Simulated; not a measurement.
# SiRu (P2_13): notebook

The runs below take SiRu through single point, equation of state, with LDA.

All numbers are computed with an electronic-structure code; they aren't measurements. Logs are shortened: lines on timing, memory, paths and dates and some standing lists are left out, and cuts for length are marked.

## 1. The structure

The structure is cubic, space group P2_13 (No. 198). The conventional cell has a = 4.709 Å, b = 4.709 Å, c = 4.709 Å, α = 90.00°, β = 90.00°, γ = 90.00°. Ru (site symmetry 3) is surrounded by 7 Si at 2.38 to 2.70 Å. Si (site symmetry 3) is surrounded by 7 Ru at 2.38 to 2.70 Å.

The cell comes from a database or a generator and needn't be the stable form of this composition.

## 2. Single point, LDA, 12.27 Å³/atom (volume scaled by 0.94)

input.yaml reads:

```yaml
crystal:
  lattice:
    - [4.6124746258, 0.0, 0.0]
    - [0.0, 4.6124746258, 0.0]
    - [0.0, 0.0, 4.6124746258]
  atoms:
    - { symbol: Ru, position: [0.12940551, 0.12940551, 0.12940551] }
    - { symbol: Ru, position: [0.37059449, 0.87059449, 0.62940551] }
    - { symbol: Ru, position: [0.62940551, 0.37059449, 0.87059449] }
    - { symbol: Ru, position: [0.87059449, 0.62940551, 0.37059449] }
    - { symbol: Si, position: [0.83757773, 0.83757773, 0.83757773] }
    - { symbol: Si, position: [0.66242227, 0.16242227, 0.33757773] }
    - { symbol: Si, position: [0.33757773, 0.66242227, 0.16242227] }
    - { symbol: Si, position: [0.16242227, 0.33757773, 0.66242227] }
hamiltonian:
  xc: lda
  pseudopotentials: { kind: paw }
kpoints:
  mp_grid: { grid: [6, 6, 6] }
scf:
  occupations: { method: fermi_dirac, width: 0.05 }
output:
  forces: true
  stress: true
  eigenvalues: true
  write_density: true
  write_potential: true
  elf: true
  volumetric_format: npy
```

Potentials or basis: built-in PAW.

Started as:

```console
dft run input.yaml --threads 4 --pin off --max-ram 11264MiB --backend cpu --events-out ev --progress --plain --runs-dir out
```

Log:

```text
Warning: RAYON_NUM_THREADS=4 ignored (pool sized by the plan → 4); use --threads N
Engine: dft, x86_64-unknown-linux-gnu
Pseudopotentials: kind: paw
Pseudopotential: Ru, paw, valence charge 16, recommended cutoff 420 eV (normal), Ru.paw
Pseudopotential: Si, paw, valence charge 4, recommended cutoff 420 eV (normal), Si.paw
Functional definition: SPW92
  exchange = slater_x
  correlation = pw_c
Crystal: 8 atoms, lattice volume = 98.130 Å³
Basis set: ecut = 420 eV, 1935 PW (Γ)
Bands: 48, of which v1, the nominal top of the filled ones, is band 40 counted from 1 (39 counted from 0)
Symmetry: 12 space group operations
Space group: P213 (ITA 198), of the structure as read, at distance tolerance 4.6e-5 Å
k-points: 24 of 216 (time reversal used)
Non-local potential: Ru, projectors of the file, l = 0: 3, l = 1: 2, l = 2: 2, l = 3: 1
Non-local potential: Si, projectors of the file, l = 0: 2, l = 1: 2, l = 2: 2
PAW form: soft (Blöchl's): semilocal exchange-correlation on the pseudo side does not see the compensation charge
PAW frozen core: Ru, regenerated for the run's functional, and the local potential with it (the file was generated under x = pbe(κ = 0.804, μ = 0.2195149727645171), c = pbe(β = 0.06672455060314922))
PAW frozen core: Si, regenerated for the run's functional, and the local potential with it (the file was generated under x = pbe(κ = 0.804, μ = 0.2195149727645171), c = pbe(β = 0.06672455060314922))
PAW one-centre angular grid: Ru, 590 points (default); XC on 64 Gauss nodes
PAW one-centre angular grid: Si, 110 points (default); XC on 64 Gauss nodes
Initial density: superposition of atomic densities (neutral atoms: chi_scale 0, normalization atom), corrected by the library's trained network
Initial wavefunctions: pseudopotential atomic-orbital guess
Functional: x = slater, c = lda
SCF iter   1: F=—  HF=-25473.237735 eV  |F-HF|=—  |Δ(HF+E_count)|=         —  Δρ=1.22e-2  dr2=9.01e-2  ethr=1.77e-3  ⟨swp⟩=6.2  Hψ=4365  notcnv=0  defer=4
preconditioner: auto → Resta (q_TF=auto, 2.637 Å⁻¹)  ε∞=13.9  [insulator: Δε(μ)=0.313 eV  Ē_g=7.220 eV  σ=0.050 eV  W_gap=0.91  n_scr=26 (ndim 8)  ℏωp=26.0 eV  f_vac=0.000  D(μ)=0.54/eV (n_scr^D=0)  ε∞_Penn≈13.9]
SCF iter   2: F=—  HF=-25473.218938 eV  |F-HF|=—  |Δ(HF+E_count)|=   1.88e-2  Δρ=5.97e-3  dr2=2.10e-2  ethr=1.13e-4  ⟨swp⟩=1.9  Hψ=1434  notcnv=0  defer=25
SCF iter   3: F=—  HF=-25473.213662 eV  |F-HF|=—  |Δ(HF+E_count)|=   5.28e-3  Δρ=8.43e-4  dr2=4.93e-4  ethr=2.63e-5  ⟨swp⟩=2.0  Hψ=1657  notcnv=0  defer=25
SCF iter   4: F=—  HF=-25473.213500 eV  |F-HF|=—  |Δ(HF+E_count)|=   1.61e-4  Δρ=1.40e-4  dr2=1.53e-5  ethr=6.17e-7  ⟨swp⟩=2.0  Hψ=2003  notcnv=0  defer=25
SCF iter   5: F=—  HF=-25473.213495 eV  |F-HF|=—  |Δ(HF+E_count)|=   5.77e-6  Δρ=2.82e-5  dr2=4.36e-7  ethr=1.91e-8  ⟨swp⟩=2.0  Hψ=1667  notcnv=0  defer=25
SCF iter   6: F=-25473.213494 eV  HF=-25473.213494 eV  |F-HF|=2.81e-8  |Δ(HF+E_count)|=   1.11e-7  Δρ=6.90e-6  dr2=4.46e-8  ethr=1.25e-10  ⟨swp⟩=13.0  Hψ=8331  notcnv=0
SCF 1 converged in 6 iterations: F = -25473.213494 eV  dr2 = 4.46e-8
SCF converged after 6 iterations
Free energy (F): -25473.213494 eV
Harris-Foulkes:  -25473.213494 eV  (|F-HF|=2.81e-8)
Internal energy: -25473.204491 eV  (E = F + TS)
E sigma→0 (E₀):  -25473.208993 eV
Entropy (-TS):   -0.009003 eV (-1.125 meV/atom)
Fermi energy:    19.381613 eV
--- Per-component energies (eV) ---
  E_band       = -279.128378
  E_kinetic    = 2263.424312
  E_local      = -6794.974102  (includes V_loc(G=0)·N_el)
  E_nonlocal   = 1503.081737
  E_hartree    = 2415.813273
  E_xc         = -995.156040
  E_vxc        = -1167.488851  (∫ρ·V_xc dr)
  E_paw        = -15313.256206  (= ΣΔE_a)
  E_vpaw       = -914.779762  (= ΣTr[D̂ρ^β])
  E_aug_tail   = -0.000793  (compensation charges beyond the density's cutoff)
  E_ewald      = -8554.760734
  E_core_change = 2.624063  (= ΣΔE_core)
  E_smearing   = -0.009003  (= −TS)
  E_closure    = -0.000000  (closes the sum)
  Σ components = -25473.213494   (vs F -25473.213494, Δ=0.00e0)
--- Forces (eV/Å), atoms counted from 1 ---
  atom   1  Ru     0.20420326     0.20420326     0.20420326
  atom   2  Ru    -0.20420326    -0.20420326     0.20420326
  atom   3  Ru     0.20420326    -0.20420326    -0.20420326
  atom   4  Ru    -0.20420326     0.20420326    -0.20420326
  atom   5  Si     0.10174783     0.10174783     0.10174783
  atom   6  Si    -0.10174783    -0.10174783     0.10174783
  atom   7  Si     0.10174783    -0.10174783    -0.10174783
  atom   8  Si    -0.10174783     0.10174783    -0.10174783
  max |Σ_I F_I| component: 1.94e-16 eV/Å
--- Stress (GPa, compression-positive) ---
       10.467178       0.000000      -0.000000
        0.000000      10.467178       0.000000
       -0.000000       0.000000      10.467178
  P = ⅓ Tr σ = 10.4672 GPa (104.672 kbar)
--- Band table (eV; the first three rows and the last of 24) ---
  k-point 0: bands = ["-53.3416", "-53.2747", "-53.2747", "-53.2747", "-23.6810", "-23.6810", "-23.6810", "-23.5101", "-23.5101", "-23.5101", "-23.4519", "-23.3111", "-23.3111", "-23.2300", "-23.2300", "-23.2300", "6.3293", "10.6002", "10.6002", "10.6002", "13.5004", "13.5004", "13.5004", "14.3260", "14.4390", "14.4390", "14.4390", "15.2997", "15.2997", "15.3018", "15.3018", "15.3018", "16.6578", "16.6578", "16.6578", "18.7798", "18.7798", "18.7798", "18.9566", "18.9566", "20.4398", "20.4398", "20.4398", "22.7328", "22.7328", "22.7328", "24.0804", "24.0804"]
  k-point 1: bands = ["-53.3382", "-53.2855", "-53.2736", "-53.2683", "-23.7088", "-23.6870", "-23.6404", "-23.5478", "-23.5243", "-23.4613", "-23.4568", "-23.3086", "-23.2980", "-23.2397", "-23.2390", "-23.2265", "6.5406", "9.9366", "10.6252", "11.1046", "12.7382", "13.6674", "13.9987", "14.0600", "14.1901", "14.5177", "15.0223", "15.1020", "15.1588", "15.3131", "15.4901", "15.5147", "16.3873", "16.7773", "16.9874", "18.2944", "18.3731", "18.8279", "18.9493", "19.2685", "19.9771", "20.2908", "20.9883", "22.4293", "22.6424", "22.9019", "23.6520", "24.1020"]
  k-point 2: bands = ["-53.3287", "-53.2996", "-53.2708", "-53.2664", "-23.7199", "-23.7013", "-23.5994", "-23.5578", "-23.5530", "-23.4882", "-23.3973", "-23.3100", "-23.2711", "-23.2598", "-23.2509", "-23.2314", "7.1448", "9.0541", "10.7311", "11.2606", "12.4022", "13.4219", "14.0802", "14.1138", "14.3628", "14.6029", "15.0198", "15.1729", "15.3144", "15.3456", "15.7779", "15.9508", "16.3805", "16.7756", "17.0253", "17.4390", "18.1907", "18.5513", "19.0001", "19.2097", "19.7016", "19.9245", "21.4631", "22.2389", "22.2976", "22.9183", "23.5585", "24.2547"]
  k-point 23: bands = ["-53.2913", "-53.2913", "-53.2913", "-53.2913", "-23.6686", "-23.6686", "-23.6686", "-23.6686", "-23.4420", "-23.4420", "-23.4420", "-23.4420", "-23.2264", "-23.2264", "-23.2264", "-23.2264", "9.9618", "9.9618", "9.9618", "9.9618", "12.7826", "12.7826", "12.7826", "12.7826", "14.8015", "14.8015", "14.8015", "14.8015", "14.9915", "14.9915", "14.9915", "14.9915", "17.6564", "17.6564", "17.6564", "17.6564", "18.1280", "18.1280", "18.1280", "18.1280", "20.0424", "20.0424", "20.0424", "20.0424", "23.7567", "23.7567", "23.7567", "23.7567"]
```

Wall time 3.5 s (4 threads of Intel Xeon Platinum 8375C at 2.90GHz (Ice Lake), shared host); peak memory 0.46 GiB.

Results:

* Free energy: -25473.2135 eV
* Pressure: 10.5 GPa
* Largest force: 0.354 eV/Å
* Band gap on the k mesh: 0.27 eV, indirect (least direct gap 0.34 eV)

Caveat: the PAW data sets come from PBE, with cores solved anew for the run's functional, which leaves a small shift of forces and pressure.

## 3. Single point, LDA, 12.53 Å³/atom (volume scaled by 0.96)

Edit input.yaml of step 2 so:

```diff
@@ -2,5 +2,5 @@
   lattice:
-    - [4.6124746258, 0.0, 0.0]
-    - [0.0, 4.6124746258, 0.0]
-    - [0.0, 0.0, 4.6124746258]
+    - [4.6449579117, 0.0, 0.0]
+    - [0.0, 4.6449579117, 0.0]
+    - [0.0, 0.0, 4.6449579117]
   atoms:
```

Potentials or basis: built-in PAW.

Started as:

```console
dft run input.yaml --threads 4 --pin off --max-ram 11264MiB --backend cpu --events-out ev --progress --plain --runs-dir out
```

It took 3.4 s on 4 threads of Intel Xeon Platinum 8375C at 2.90GHz (Ice Lake), shared host; peak memory 0.47 GiB.

The run converged. Its results:

* Free energy: -25473.3071 eV
* Pressure: 4.0 GPa
* Largest force: 0.194 eV/Å
* Band gap on the k mesh: 0.26 eV, indirect (least direct gap 0.33 eV)

Caveat: the PAW data sets come from PBE, with cores solved anew for the run's functional, which leaves a small shift of forces and pressure.

## 4. Single point, LDA, 12.79 Å³/atom (volume scaled by 0.98)

Edit input.yaml of step 3 so:

```diff
@@ -2,5 +2,5 @@
   lattice:
-    - [4.6449579117, 0.0, 0.0]
-    - [0.0, 4.6449579117, 0.0]
-    - [0.0, 0.0, 4.6449579117]
+    - [4.6769931165, 0.0, 0.0]
+    - [0.0, 4.6769931165, 0.0]
+    - [0.0, 0.0, 4.6769931165]
   atoms:
@@ -25,5 +25 @@
   eigenvalues: true
-  write_density: true
-  write_potential: true
-  elf: true
-  volumetric_format: npy
```

Started as:

```console
dft run input.yaml --threads 4 --pin off --max-ram 11264MiB --backend cpu --events-out ev --progress --plain --runs-dir out
```

It took 2.5 s on 4 threads of Intel Xeon Platinum 8375C at 2.90GHz (Ice Lake), shared host; peak memory 0.47 GiB.

Results (log left out):

| Item | Value |
| --- | --- |
| Free energy | -25473.3215 eV |
| Pressure | -1.7 GPa |
| Largest force | 0.046 eV/Å |
| Band gap on the k mesh | 0.26 eV, indirect (least direct gap 0.32 eV) |

Caveat: the PAW data sets come from PBE, with cores solved anew for the run's functional, which leaves a small shift of forces and pressure.

## 5. Single point, LDA, 13.05 Å³/atom

Edit input.yaml of step 4 so:

```diff
@@ -2,5 +2,5 @@
   lattice:
-    - [4.6769931165, 0.0, 0.0]
-    - [0.0, 4.6769931165, 0.0]
-    - [0.0, 0.0, 4.6769931165]
+    - [4.70859538, 0.0, 0.0]
+    - [0.0, 4.70859538, 0.0]
+    - [0.0, 0.0, 4.70859538]
   atoms:
@@ -25 +25,5 @@
   eigenvalues: true
+  write_density: true
+  write_potential: true
+  elf: true
+  volumetric_format: npy
```

Started as:

```console
dft run input.yaml --threads 4 --pin off --max-ram 11264MiB --backend cpu --events-out ev --progress --plain --runs-dir out
```

It took 3.7 s on 4 threads of Intel Xeon Platinum 8375C at 2.90GHz (Ice Lake), shared host; peak memory 0.48 GiB.

The run converged. Its results:

- Free energy: -25473.2650 eV
- Pressure: -6.8 GPa
- Largest force: 0.090 eV/Å
- Band gap on the k mesh: 0.25 eV, indirect (least direct gap 0.32 eV)

Caveat: the PAW data sets come from PBE, with cores solved anew for the run's functional, which leaves a small shift of forces and pressure.

## 6. Single point, LDA, 13.31 Å³/atom (volume scaled by 1.02)

Edit input.yaml of step 5 so:

```diff
@@ -2,5 +2,5 @@
   lattice:
-    - [4.70859538, 0.0, 0.0]
-    - [0.0, 4.70859538, 0.0]
-    - [0.0, 0.0, 4.70859538]
+    - [4.7397790396, 0.0, 0.0]
+    - [0.0, 4.7397790396, 0.0]
+    - [0.0, 0.0, 4.7397790396]
   atoms:
```

Potentials or basis: built-in PAW.

Started as:

```console
dft run input.yaml --threads 4 --pin off --max-ram 11264MiB --backend cpu --events-out ev --progress --plain --runs-dir out
```

Wall time 3.6 s (4 threads of Intel Xeon Platinum 8375C at 2.90GHz (Ice Lake), shared host); peak memory 0.49 GiB.

Results (log left out):

```yaml
Free_energy: -25473.1455 eV
Pressure: -11.4 GPa
Largest_force: 0.217 eV/Å
Band_gap_on_the_k_mesh: 0.25 eV, indirect (least direct gap 0.31 eV)
```

Caveat: the PAW data sets come from PBE, with cores solved anew for the run's functional, which leaves a small shift of forces and pressure.

## 7. Single point, LDA, 13.57 Å³/atom (volume scaled by 1.04)

Edit input.yaml of step 6 so:

```diff
@@ -2,5 +2,5 @@
   lattice:
-    - [4.7397790396, 0.0, 0.0]
-    - [0.0, 4.7397790396, 0.0]
-    - [0.0, 0.0, 4.7397790396]
+    - [4.770557688, 0.0, 0.0]
+    - [0.0, 4.770557688, 0.0]
+    - [0.0, 0.0, 4.770557688]
   atoms:
@@ -25,5 +25 @@
   eigenvalues: true
-  write_density: true
-  write_potential: true
-  elf: true
-  volumetric_format: npy
```

Started as:

```console
dft run input.yaml --threads 4 --pin off --max-ram 11264MiB --backend cpu --events-out ev --progress --plain --runs-dir out
```

Wall time 2.6 s (4 threads of Intel Xeon Platinum 8375C at 2.90GHz (Ice Lake), shared host); peak memory 0.46 GiB.

The run converged. Its results:

* Free energy: -25472.9698 eV
* Pressure: -15.5 GPa
* Largest force: 0.334 eV/Å
* Band gap on the k mesh: 0.24 eV, indirect (least direct gap 0.30 eV)

Caveat: the PAW data sets come from PBE, with cores solved anew for the run's functional, which leaves a small shift of forces and pressure.

## 8. Single point, LDA, 13.83 Å³/atom (volume scaled by 1.06)

Edit input.yaml of step 7 so:

```diff
@@ -2,5 +2,5 @@
   lattice:
-    - [4.770557688, 0.0, 0.0]
-    - [0.0, 4.770557688, 0.0]
-    - [0.0, 0.0, 4.770557688]
+    - [4.800944225, 0.0, 0.0]
+    - [0.0, 4.800944225, 0.0]
+    - [0.0, 0.0, 4.800944225]
   atoms:
```

Started as:

```console
dft run input.yaml --threads 4 --pin off --max-ram 11264MiB --backend cpu --events-out ev --progress --plain --runs-dir out
```

Wall time 2.5 s (4 threads of Intel Xeon Platinum 8375C at 2.90GHz (Ice Lake), shared host); peak memory 0.47 GiB.

Results (log left out):

```yaml
Free_energy: -25472.7440 eV
Pressure: -19.1 GPa
Largest_force: 0.443 eV/Å
Band_gap_on_the_k_mesh: 0.24 eV, indirect (least direct gap 0.30 eV)
```

Caveat: the PAW data sets come from PBE, with cores solved anew for the run's functional, which leaves a small shift of forces and pressure.

## 9. Equation of state, LDA

Potentials or basis: built-in PAW.

No new run: the results of the series are fitted here.

Results:

```
Equilibrium volume                        : 12.71 Å³/atom
Bulk modulus at fixed shape and positions : 274 GPa
Pressure derivative of the bulk modulus   : 4.6
```

Energy against volume, from the lowest point:
| volume (Å³/atom) | energy (meV/atom) |
| --- | --- |
| 12.266 | 13.50 |
| 12.527 | 1.79 |
| 12.788 | 0.00 |
| 13.049 | 7.05 |
| 13.310 | 21.99 |
| 13.571 | 43.96 |
| 13.832 | 72.18 |

Caveat: the cell was scaled at fixed shape and fractional positions, which overstates the stiffness of a crystal with free parameters, most of all of layers and chains.
